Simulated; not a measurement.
**Compressing SrPd2**

Level of theory: DFT r2SCAN, scalar-relativistic, plane waves, PAW. (500 eV cutoff, 8×8×8 k-mesh, Gaussian smearing of 0.10 eV, no spin polarisation)

Reference structure (relaxed):

```
Sr Pd
1.0
     0.00000    3.92864    3.92864
     3.92864    0.00000    3.92864
     3.92864    3.92864    0.00000
Sr Pd
2 4
Direct
  0.50000 0.50000 0.50000
  0.75000 0.75000 0.75000
  0.12500 0.12500 0.12500
  0.62500 0.12500 0.12500
  0.12500 0.12500 0.62500
  0.12500 0.62500 0.12500
```

Cell and atoms are relaxed at each pressure within the symmetry of the start, at zero temperature, so transitions that lower the symmetry aren't seen. The k-mesh given is that at zero pressure and may differ at others. a, b and c are the lengths of the cell vectors above.

Pressures computed: -3, 3, 8, 15, 30, 60 GPa.

At which pressure does the cell have a = 5.333, b = 5.333 and c = 5.333 Å?

About 15 GPa, where V/V0 = 0.885.

Time and hardware: 7 of the runs behind this (inputs of 6 atoms) needed 42 s to 1.9 min of wall time each (median 50 s), on one thread of Arm Neoverse V2 or Intel Xeon 6975P-C (Granite Rapids). The hosts were shared, so the times are rough. The program was a development build.
